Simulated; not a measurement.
# BaO: further runs on the relaxed cell, part 2 of 4

This session takes BaO and sets out to fit an equation of state and compute the optical spectrum.

DFT PBE, scalar-relativistic, plane waves, PAW. Earlier steps stand in the parts before.

## 3. The cell scaled to 1.03 of its volume

Contents of input.yaml:

```yaml
crystal:
  lattice:
    - [3.8506796857, 0.0, 0.0]
    - [-1.9253398429, 3.3347864297, 0.0]
    - [0.0, 0.0, 6.7091333573]
  atoms:
    - { symbol: Ba, position: [0.3333333333, 0.6666666667, 0.25] }
    - { symbol: Ba, position: [0.6666666667, 0.3333333333, 0.75] }
    - { symbol: O, position: [0.0, 0.0, 0.5] }
    - { symbol: O, position: [0.0, 0.0, 0.0] }
basis:
  ecutwfc: 420
kpoints:
  mp_grid: { grid: [9, 9, 4] }
hamiltonian:
  xc: pbe
scf:
  occupations: { method: gaussian, width: 0.02 }
output:
  forces: true
  stress: true
  eigenvalues: true
relax:
  adjacent_minimum: "off"
  f_tol: 0.01
  max_steps: 30
  cell: { stress_tol: 0.1, fix: [volume] }
```

Command:

```console
> dft run input.yaml --threads 1 --pin off --max-ram 2560MiB --backend cpu --events-out ev --progress --plain --runs-dir out
```

Log:

```text
Warning: RAYON_NUM_THREADS=1 ignored (pool sized by the plan → 1); use --threads N
Engine: dft, aarch64-unknown-linux-gnu
Pseudopotentials: kind: paw
Pseudopotential: Ba, paw, valence charge 10, recommended cutoff 420 eV (normal), Ba.paw
Pseudopotential: O, paw, valence charge 6, recommended cutoff 420 eV (normal), O.paw
Functional definition: PBE
  parameter kappa = 0.804
  parameter beta = 0.06672455060314922
  exchange = pbe_x(kappa = kappa, mu = beta*pi^2/3)
  correlation = pbe_c(beta = beta)
Crystal: 4 atoms, lattice volume = 86.153 Å³
Basis set: ecut = 420 eV, 1667 PW (Γ), exchange–correlation on 54×54×90 points (8 copies of the dense FFT grid, shifted against one another)
Bands: 20, of which v1, the nominal top of the filled ones, is band 16 counted from 1 (15 counted from 0)
Symmetry: 24 space group operations
Space group: P63/mmc (ITA 194), of the structure as read, at distance tolerance 4.4e-5 Å
k-points: 36 of 324
Non-local potential: Ba, projectors of the file, l = 0: 3, l = 1: 2, l = 2: 2, l = 3: 2
Non-local potential: O, projectors of the file, l = 0: 2, l = 1: 2, l = 2: 1
PAW form: soft (Blöchl's): semilocal exchange-correlation on the pseudo side does not see the compensation charge
PAW one-centre angular grid: Ba, 194 points (default); XC on 64 Gauss nodes
PAW one-centre angular grid: O, 110 points (default); XC on 64 Gauss nodes
Initial density: superposition of atomic densities (neutral atoms: chi_scale 0, normalization atom), corrected by the library's trained network
Initial wavefunctions: pseudopotential atomic-orbital guess
Functional: x = pbe(κ = 0.804, μ = 0.2195149727645171), c = pbe(β = 0.06672455060314922)
SCF iter   1: F=—  HF=-13038.986854 eV  |F-HF|=—  |Δ(HF+E_count)|=         —  Δρ=2.62e-3  dr2=3.80e-3  ethr=1.77e-3  ⟨swp⟩=6.9  Hψ=4141  notcnv=0
preconditioner: auto → Resta (q_TF=auto, 2.313 Å⁻¹)  ε∞=4.2  [insulator: Δε(μ)=2.540 eV  Ē_g=11.907 eV  σ=0.020 eV  W_gap=1.00  n_scr=22 (ndim 8)  ℏωp=21.2 eV  f_vac=0.000  D(μ)=0.00/eV (n_scr^D=0)  ε∞_Penn≈4.2]
SCF iter   2: F=—  HF=-13038.987392 eV  |F-HF|=—  |Δ(HF+E_count)|=   5.38e-4  Δρ=1.75e-3  dr2=1.74e-3  ethr=1.19e-5  ⟨swp⟩=2.1  Hψ=1576  notcnv=0
SCF iter   3: F=—  HF=-13038.987255 eV  |F-HF|=—  |Δ(HF+E_count)|=   1.37e-4  Δρ=7.62e-4  dr2=2.17e-4  ethr=5.44e-6  ⟨swp⟩=2.0  Hψ=1001  notcnv=0
SCF iter   4: F=—  HF=-13038.987430 eV  |F-HF|=—  |Δ(HF+E_count)|=   1.75e-4  Δρ=2.10e-4  dr2=4.17e-5  ethr=6.77e-7  ⟨swp⟩=2.0  Hψ=1302  notcnv=0
SCF iter   5: F=—  HF=-13038.987449 eV  |F-HF|=—  |Δ(HF+E_count)|=   1.93e-5  Δρ=3.10e-5  dr2=1.03e-6  ethr=1.30e-7  ⟨swp⟩=2.0  Hψ=936  notcnv=0
SCF iter   6: F=-13038.987450 eV  HF=-13038.987450 eV  |F-HF|=1.68e-8  |Δ(HF+E_count)|=   9.76e-7  Δρ=5.26e-6  dr2=2.13e-8  ethr=3.13e-10  ⟨swp⟩=4.6  Hψ=4038  notcnv=0
SCF 1 converged in 6 iterations: F = -13038.987450 eV  dr2 = 2.13e-8
relax step   1: F+E_penalty+E_count = -13038.98745026 eV  Δ(F+E_penalty+E_count) = +0.000e0 eV  max|allowed force component| = 5.493e-18 eV/Å  Δτ_max = 0.0000 Å  P = -1.887 GPa  Ω = 86.153 Å³  fix = [volume]  reactions: volume -1.887 GPa  (6 SCF iters, dr2 threshold 1.00e-7 eV, accepted)
Basis set: ecut = 420 eV, 1655 PW (Γ), exchange–correlation on 54×54×90 points (8 copies of the dense FFT grid, shifted against one another)
Initial density: handed on by an earlier stage of this run
Initial wavefunctions: those handed on with the density
iter 1 solved again at ethr=1.11e-7 eV; its pass at ethr=3.10e-3 eV (dr2=3.55e-5 eV) is discarded
SCF iter   1: F=—  HF=-13038.987048 eV  |F-HF|=—  |Δ(HF+E_count)|=         —  Δρ=3.04e-4  dr2=6.98e-5  ethr=1.11e-7  ⟨swp⟩=3.0  Hψ=4875  notcnv=0
eigensolver tolerance schedule calibrated: the retry pair's looser diagonalisation under-reported the residual by θ = 0.49 (0.11/decade); ethr = c·dr2/N_el runs at the constant in force after the calibration composes with the one it found (an armed cap, an earlier calibration), c = 8.2e-2
preconditioner: auto → Resta (q_TF=auto, 2.313 Å⁻¹)  ε∞=4.2  [insulator: Δε(μ)=2.529 eV  Ē_g=11.902 eV  σ=0.020 eV  W_gap=1.00  n_scr=22 (ndim 8)  ℏωp=21.2 eV  f_vac=0.002  D(μ)=0.00/eV (n_scr^D=0)  ε∞_Penn≈4.2]
SCF iter   2: F=—  HF=-13038.987061 eV  |F-HF|=—  |Δ(HF+E_count)|=   1.29e-5  Δρ=1.72e-4  dr2=2.28e-5  ethr=1.11e-7  ⟨swp⟩=2.7  Hψ=1258  notcnv=0
SCF iter   3: F=—  HF=-13038.987064 eV  |F-HF|=—  |Δ(HF+E_count)|=   2.77e-6  Δρ=1.54e-4  dr2=1.96e-5  ethr=5.86e-8  ⟨swp⟩=2.0  Hψ=1226  notcnv=0
SCF iter   4: F=—  HF=-13038.987061 eV  |F-HF|=—  |Δ(HF+E_count)|=   3.43e-6  Δρ=2.16e-5  dr2=3.09e-7  ethr=5.04e-8  ⟨swp⟩=2.0  Hψ=943  notcnv=0
SCF iter   5: F=-13038.987061 eV  HF=-13038.987061 eV  |F-HF|=1.71e-8  |Δ(HF+E_count)|=   2.78e-7  Δρ=3.10e-6  dr2=7.98e-9  ethr=1.94e-10  ⟨swp⟩=5.6  Hψ=3452  notcnv=0
SCF 2 converged in 5 iterations: F = -13038.987061 eV  dr2 = 7.98e-9
relax step   2: F+E_penalty+E_count = -13038.98706086 eV  Δ(F+E_penalty+E_count) = +3.894e-4 eV  max|allowed force component| = 9.541e-18 eV/Å  Δτ_max = 0.0000 Å  P = -1.855 GPa  Ω = 86.153 Å³  energy of the carried Pulay correction = -1.122e-5 eV  fix = [volume]  (5 SCF iters, dr2 threshold 7.55e-8 eV, rejected (line search))
iter 1 solved again at ethr=5.78e-8 eV; its pass at ethr=3.10e-3 eV (dr2=1.85e-5 eV) is discarded
SCF iter   1: F=—  HF=-13038.987527 eV  |F-HF|=—  |Δ(HF+E_count)|=         —  Δρ=2.11e-4  dr2=3.29e-5  ethr=5.78e-8  ⟨swp⟩=3.1  Hψ=4898  notcnv=0
preconditioner: auto → Resta (q_TF=auto, 2.313 Å⁻¹)  ε∞=4.2  [insulator: Δε(μ)=2.533 eV  Ē_g=11.904 eV  σ=0.020 eV  W_gap=1.00  n_scr=22 (ndim 8)  ℏωp=21.2 eV  f_vac=0.001  D(μ)=0.00/eV (n_scr^D=0)  ε∞_Penn≈4.2]
SCF iter   2: F=—  HF=-13038.987544 eV  |F-HF|=—  |Δ(HF+E_count)|=   1.63e-5  Δρ=1.19e-4  dr2=1.06e-5  ethr=5.78e-8  ⟨swp⟩=2.7  Hψ=1256  notcnv=0
SCF iter   3: F=—  HF=-13038.987546 eV  |F-HF|=—  |Δ(HF+E_count)|=   2.08e-6  Δρ=1.04e-4  dr2=8.83e-6  ethr=3.31e-8  ⟨swp⟩=2.3  Hψ=1224  notcnv=0
SCF iter   4: F=—  HF=-13038.987544 eV  |F-HF|=—  |Δ(HF+E_count)|=   1.52e-6  Δρ=1.43e-5  dr2=1.32e-7  ethr=2.76e-8  ⟨swp⟩=2.0  Hψ=936  notcnv=0
SCF iter   5: F=—  HF=-13038.987543 eV  |F-HF|=—  |Δ(HF+E_count)|=   8.69e-7  Δρ=2.06e-6  dr2=3.49e-9  ethr=4.14e-10  ⟨swp⟩=2.2  Hψ=1126  notcnv=0
SCF iter   6: F=—  HF=-13038.987543 eV  |F-HF|=—  |Δ(HF+E_count)|=   8.38e-9  Δρ=5.94e-7  dr2=2.69e-10  ethr=1.09e-11  ⟨swp⟩=2.1  Hψ=1215  notcnv=0
SCF iter   7: F=-13038.987543 eV  HF=-13038.987543 eV  |F-HF|=1.64e-11  |Δ(HF+E_count)|=  8.99e-10  Δρ=7.19e-8  dr2=4.09e-12  ethr=1.00e-12  ⟨swp⟩=4.3  Hψ=2601  notcnv=0
SCF 3 converged in 7 iterations: F = -13038.987543 eV  dr2 = 4.09e-12
relax step   3: F+E_penalty+E_count = -13038.98754331 eV  Δ(F+E_penalty+E_count) = -9.305e-5 eV  max|allowed force component| = 1.156e-17 eV/Å  Δτ_max = 0.0000 Å  P = -1.877 GPa  Ω = 86.153 Å³  energy of the carried Pulay correction = -3.496e-6 eV  fix = [volume]  reactions: volume -1.877 GPa  (7 SCF iters, accepted)
Initial wavefunctions: pseudopotential atomic-orbital guess (no wavefunctions were taken with the density)
iter 1 solved again at ethr=7.94e-7 eV; its pass at ethr=3.10e-3 eV (dr2=2.54e-4 eV) is discarded
SCF iter   1: F=—  HF=-13038.987523 eV  |F-HF|=—  |Δ(HF+E_count)|=         —  Δρ=7.35e-6  dr2=5.52e-9  ethr=7.94e-7  ⟨swp⟩=2.6  Hψ=5841  notcnv=0
eigensolver tolerance schedule: the retry pair's looser diagonalisation over-reported the residual by 45992.46 of it (diagonalisation noise at an unbounded share of the residual, at the tolerance the schedule requests for it); recorded, not acted on — ethr = c·dr2/N_el stays at c = 1.0e-1
preconditioner: auto → Resta (q_TF=auto, 2.313 Å⁻¹)  ε∞=4.2  [insulator: Δε(μ)=2.535 eV  Ē_g=11.904 eV  σ=0.020 eV  W_gap=1.00  n_scr=22 (ndim 8)  ℏωp=21.2 eV  f_vac=0.001  D(μ)=0.00/eV (n_scr^D=0)  ε∞_Penn≈4.2]
SCF iter   2: F=—  HF=-13038.987540 eV  |F-HF|=—  |Δ(HF+E_count)|=   1.64e-5  Δρ=3.91e-6  dr2=1.64e-9  ethr=1.73e-11  ⟨swp⟩=3.2  Hψ=1798  notcnv=0
SCF iter   3: F=—  HF=-13038.987540 eV  |F-HF|=—  |Δ(HF+E_count)|=   1.45e-8  Δρ=9.07e-7  dr2=5.51e-10  ethr=5.12e-12  ⟨swp⟩=2.0  Hψ=1226  notcnv=0
SCF iter   4: F=-13038.987540 eV  HF=-13038.987540 eV  |F-HF|=5.46e-11  |Δ(HF+E_count)|=  1.71e-10  Δρ=3.88e-7  dr2=8.42e-11  ethr=1.00e-12  ⟨swp⟩=3.0  Hψ=3090  notcnv=0
SCF 4 converged in 4 iterations: F = -13038.987540 eV  dr2 = 8.42e-11
relax step   4: F+E_penalty+E_count = -13038.98753961 eV  Δ(F+E_penalty+E_count) = +3.694e-6 eV  max|allowed force component| = 1.041e-17 eV/Å  Δτ_max = 0.0000 Å  P = -1.877 GPa  Ω = 86.153 Å³  fix = [volume]  reactions: volume -1.877 GPa  stress off target by 4.58e-3 GPa on what of the cell is left free  SCF on the basis re-selected at this cell (its energy is not comparable with the rows above)  (4 SCF iters)
basis re-selected at this cell: Δ(F+E_penalty+E_count) = +3.694e-6 eV, ΔP = -0.000 GPa vs the last step (what re-selecting the basis moved, of the pressure what is left beyond the Pulay correction that the steps carried, after the strain that the cell walked since its last selection, with what the two solves' SCF thresholds leave and, on support functions, any second-order correction that the steps lacked; it is no measure of the basis error at this ecutwfc). This SCF's stress stands 4.58e-3 GPa from its target on what of the cell is left free (relax.cell.stress_tol is 1.00e-1 GPa) and its largest allowed force component is 1.04e-17 eV/Å (relax.f_tol is 1.00e-2 eV/Å): within both
SCF converged after 4 iterations
Free energy (F): -13038.987540 eV
Harris-Foulkes:  -13038.987540 eV  (|F-HF|=5.46e-11)
Internal energy: -13038.987540 eV  (E = F + TS)
E sigma→0 (E₀):  -13038.987540 eV
Fermi energy:    9.740328 eV
--- Per-component energies (eV) ---
  E_band       = -34.791538
  E_kinetic    = 687.756806
  E_local      = -1141.618469  (includes V_loc(G=0)·N_el)
  E_nonlocal   = 209.908816
  E_hartree    = 407.432170
  E_xc         = -487.311578
  E_vxc        = -464.247706  (∫ρ·V_xc dr)
  E_paw        = -10766.613692  (= ΣΔE_a)
  E_vpaw       = -141.459782  (= ΣTr[D̂ρ^β])
  E_aug_tail   = 0.004781  (compensation charges beyond the density's cutoff)
  E_ewald      = -1948.546372
  E_smearing   = -0.000000  (= −TS)
  E_closure    = 0.000000  (closes the sum)
  Σ components = -13038.987540   (vs F -13038.987540, Δ=0.00e0)
--- Forces (eV/Å), atoms counted from 1 ---
  atom   1  Ba     0.00000000     0.00000000     0.00000000
  atom   2  Ba    -0.00000000    -0.00000000    -0.00000000
  atom   3  O      0.00000000    -0.00000000    -0.00000000
  atom   4  O     -0.00000000    -0.00000000     0.00000000
  max |Σ_I F_I| component: 1.73e-18 eV/Å
--- Stress (GPa, compression-positive) ---
       -1.874570       0.000000      -0.000000
        0.000000      -1.874570       0.000000
       -0.000000       0.000000      -1.881443
  P = ⅓ Tr σ = -1.8769 GPa (-18.769 kbar)
--- Band table (eV; the first three rows and the last of 36) ---
  k-point 0: bands = ["-17.4718", "-17.2749", "-7.2126", "-6.5566", "-2.0574", "-2.0520", "-2.0520", "-2.0081", "-1.9735", "-1.9735", "6.4548", "7.5578", "7.5578", "7.6443", "7.6443", "8.4732", "11.5073", "12.2500", "12.6612", "13.6370"]
  k-point 1: bands = ["-17.4439", "-17.3047", "-7.1162", "-6.6521", "-2.0591", "-2.0404", "-2.0404", "-2.0234", "-1.9849", "-1.9849", "6.6777", "7.5570", "7.5570", "7.6178", "7.6178", "8.0524", "11.9618", "12.3334", "12.8992", "13.8687"]
  k-point 2: bands = ["-17.3753", "-17.3753", "-6.8836", "-6.8836", "-2.0497", "-2.0497", "-2.0125", "-2.0125", "-2.0125", "-2.0125", "7.2827", "7.2827", "7.5739", "7.5739", "7.5739", "7.5739", "12.4224", "12.4224", "13.9080", "13.9080"]
  k-point 35: bands = ["-17.1620", "-17.1620", "-6.9349", "-6.9349", "-3.1792", "-3.1792", "-2.4019", "-2.4019", "-2.2264", "-2.2264", "6.7228", "6.7228", "7.6653", "7.6653", "8.3640", "8.3640", "13.0254", "13.0254", "13.7648", "13.7648"]
--- Relaxed structure (3 steps of the walk, 2 accepted, 1 SCFs on fresh bases) ---
  F+E_penalty+E_count = -13038.98753961 eV   max|allowed force component| = 1.041e-17 eV/Å   (the final SCF, on the basis selected at the relaxed cell)
  cell:  # Å, volume = 86.1533 Å³
    - [3.853340761096274, 2.8887463388193188e-11, 4.4777103524954605e-34]
    - [-1.9266703805731544, 3.3370909885329936, 1.6389557397437706e-34]
    - [7.801624217506484e-34, 7.801624217506484e-34, 6.6998700474027775]
  atoms:
    - { symbol: Ba, position: [0.33333333333333326, 0.6666666666666666, 0.24999999999999997] }
    - { symbol: Ba, position: [0.6666666666666667, 0.33333333333333326, 0.75] }
    - { symbol: O, position: [2.185431289840612e-34, 3.820101940372742e-35, 0.49999999999999994] }
    - { symbol: O, position: [2.2003630805595638e-34, 3.9103405688886597e-35, 2.7195872823688025e-49] }
```

Wall time 13 s (1 thread of Arm Neoverse V2, shared host); peak memory 0.36 GiB.

Step by step:

| step | energy from step 1 (eV/cell) | largest force component (eV/Å) | pressure (GPa) | volume (Å³) |
| --- | --- | --- | --- | --- |
| 1 | 0.0000 | 0.0000 | -1.89 | 86.15 |
| 2 | 0.0004 | 0.0000 | -1.85 | 86.15 |
| 3 | -0.0001 | 0.0000 | -1.88 | 86.15 |
| 4 | -0.0001 | 0.0000 | -1.88 | 86.15 |

Step 1 is the start. Step 4 repeats the geometry before it on a plane-wave basis chosen anew for that cell, so its energy need not be comparable with the rows above. Step 2 was tried and not accepted.

|  | before | after | change |
| --- | --- | --- | --- |
| a (Å) | 3.851 | 3.853 | +0.1 % |
| b (Å) | 3.851 | 3.853 | +0.1 % |
| c (Å) | 6.709 | 6.700 | -0.1 % |
| volume (Å³/atom) | 21.54 | 21.54 | 0.0 % |
| shortest distance (Å) | 2.785 | 2.785 | 0.0 % |
| space group (0.01 Å) | P6_3/mmc | P6_3/mmc | same |

The run keeps the 24 symmetry operations of the start, so it could not have lowered the symmetry.

## 4. The cell scaled to 0.94 of its volume

Edit input.yaml of step 3 so:

```diff
@@ -2,5 +2,5 @@
   lattice:
-    - [3.8506796857, 0.0, 0.0]
-    - [-1.9253398429, 3.3347864297, 0.0]
-    - [0.0, 0.0, 6.7091333573]
+    - [3.7328721214, 0.0, 0.0]
+    - [-1.8664360607, 3.2327620862, 0.0]
+    - [0.0, 0.0, 6.515468002]
   atoms:
```

Command:

```console
> dft run input.yaml --threads 1 --pin off --max-ram 2560MiB --backend cpu --events-out ev --progress --plain --runs-dir out
```

Log, cut to the lines that bear on the results:

```text
[...]
relax step   4: F+E_penalty+E_count = -13038.93259613 eV  Δ(F+E_penalty+E_count) = +3.813e-6 eV  max|allowed force component| = 1.446e-19 eV/Å  Δτ_max = 0.0000 Å  P = +4.749 GPa  Ω = 78.625 Å³  fix = [volume]  reactions: volume +4.749 GPa  stress off target by 6.57e-3 GPa on what of the [...]
SCF converged after 4 iterations
Free energy (F): -13038.932596 eV
[...]
E sigma→0 (E₀):  -13038.932596 eV
[...]
  cell:  # Å, volume = 78.6253 Å³
    - [3.7300635651441874, 0.0, 0.0]
    - [-1.8650317825720937, 3.2303298051456175, 0.0]
    - [0.0, 0.0, 6.525283356191724]
  atoms:
    - { symbol: Ba, position: [0.33333333333333337, 0.6666666666666669, 0.25] }
    - { symbol: Ba, position: [0.6666666666666667, 0.33333333333333337, 0.7500000000000001] }
    - { symbol: O, position: [6.860590075688454e-39, -7.272383921094674e-39, 0.5] }
    - { symbol: O, position: [-1.1708846023084903e-38, -2.4241279736982253e-39, -6.125927765300194e-50] }
```

Wall time 12 s (1 thread of Arm Neoverse V2, shared host); peak memory 0.36 GiB.

## 5. Point at V/V0 = 1.06

Edit input.yaml of step 4 so:

```diff
@@ -2,5 +2,5 @@
   lattice:
-    - [3.7328721214, 0.0, 0.0]
-    - [-1.8664360607, 3.2327620862, 0.0]
-    - [0.0, 0.0, 6.515468002]
+    - [3.8903943876, 0.0, 0.0]
+    - [-1.9451971938, 3.3691803704, 0.0]
+    - [0.0, 0.0, 6.764295827]
   atoms:
```

Command:

```console
> dft run input.yaml --threads 1 --pin off --max-ram 2560MiB --backend cpu --events-out ev --progress --plain --runs-dir out
```

Log, cut to the lines that bear on the results:

```text
[...]
relax step   4: F+E_penalty+E_count = -13038.94534680 eV  Δ(F+E_penalty+E_count) = -2.793e-6 eV  max|allowed force component| = 1.503e-17 eV/Å  Δτ_max = 0.0000 Å  P = -3.458 GPa  Ω = 88.663 Å³  fix = [volume]  reactions: volume -3.458 GPa  stress off target by 3.74e-3 GPa on what of the [...]
SCF converged after 4 iterations
Free energy (F): -13038.945347 eV
[...]
E sigma→0 (E₀):  -13038.945347 eV
[...]
  cell:  # Å, volume = 88.6626 Å³
    - [3.8926449568446753, 0.0, 0.0]
    - [-1.9463224784223376, 3.3711294205408686, 0.0]
    - [0.0, 0.0, 6.756476405749277]
  atoms:
    - { symbol: Ba, position: [0.3333333333333333, 0.6666666666666667, 0.24999999999999997] }
    - { symbol: Ba, position: [0.6666666666666667, 0.33333333333333326, 0.75] }
    - { symbol: O, position: [1.0267209501430853e-36, 8.93174365059859e-37, 0.49999999999999994] }
    - { symbol: O, position: [2.53209259992211e-37, 8.93174365059859e-37, 0.0] }
```

Run time: 13 s. Hardware: 1 thread of Arm Neoverse V2, shared host; peak memory 0.37 GiB.

[end of part 2 of 4]
